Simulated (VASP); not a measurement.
**HfS3: single point with PBE+D3(BJ)**

HfS3:

```xyz
8
Lattice="5.0637 0.0000 0.0245 0.0000 3.5811 0.0000 -1.1460 0.0000 8.8198" Properties=species:S:1:pos:R:3 pbc="T T T"
Hf    0.6851    2.6859    5.7950
Hf    3.2326    0.8953    3.0493
S     4.2711    2.6859    1.4872
S    -0.3534    0.8953    7.3571
S     0.6941    0.8953    3.9326
S     3.2236    2.6859    4.9117
S     1.7409    0.8953    7.3318
S     2.1768    2.6859    1.5125
```

The cell is a database's computed one.

```
Program             : VASP 6.6.1
Task                : single point
Functional          : PBE
Dispersion          : D3(BJ)
Potentials or basis : VASP PAW PBE potentials, release 64 (Hf_pv, S)
Cutoff              : 520 eV
k mesh              : 4 × 6 × 4
Occupations         : fermi-dirac, width 0.02 eV
Spin                : no spin polarisation
```

The pressure is -0.7 GPa, the largest force is 0.163 eV/Å and the band gap on the k mesh is 1.06 eV, indirect (least direct gap 1.17 eV). The dispersion energy per atom is -0.353 eV.

Forces in eV/Å, atoms in the order of the input:
```
Hf   0.000  0.000  0.009
Hf   0.000  0.000 -0.009
S   -0.155  0.000  0.049
S    0.155  0.000 -0.049
S   -0.002  0.000  0.034
S    0.002  0.000 -0.034
S   -0.155  0.000 -0.046
S    0.155  0.000  0.046
```

Stress tensor (GPa, compression positive):
```
-0.93  0.00  0.00
 0.00 -0.69  0.00
 0.00  0.00 -0.61
```

Levels at points of the mesh, in eV from the valence-band top:
| k point | band 26 | band 27 | band 28 | band 29 | band 30 | band 31 |
| --- | --- | --- | --- | --- | --- | --- |
| (0.00, 0.00, 0.00) | -0.32 | -0.09 | -0.08 | 1.10 | 1.81 | 3.79 |
| (0.50, 0.00, 0.00) | -0.27 | -0.20 | -0.18 | 1.19 | 1.56 | 1.80 |
| (0.00, 0.50, 0.00) | -1.78 | -0.91 | -0.91 | 3.61 | 3.61 | 4.14 |
| (0.50, 0.50, 0.00) | -1.71 | -1.02 | -1.02 | 1.57 | 1.57 | 3.55 |
| (0.00, 0.00, 0.50) | -0.34 | -0.16 | -0.14 | 1.06 | 1.84 | 3.83 |
| (0.50, 0.00, 0.50) | -0.58 | -0.34 | -0.29 | 1.23 | 1.51 | 1.82 |
| (0.00, 0.50, 0.50) | -1.93 | -0.89 | -0.89 | 3.67 | 3.67 | 4.17 |
| (0.50, 0.50, 0.50) | -1.60 | -1.15 | -1.15 | 1.58 | 1.58 | 3.65 |

Run time: 5.5 min on 1 thread of Intel(R) Xeon(R) Platinum 8488C (Sapphire Rapids), on a shared host, peak memory 0.38 GiB.

Caveat: spin-orbit coupling is left out, which moves the levels of the heavy elements. A k mesh can miss the band edges.
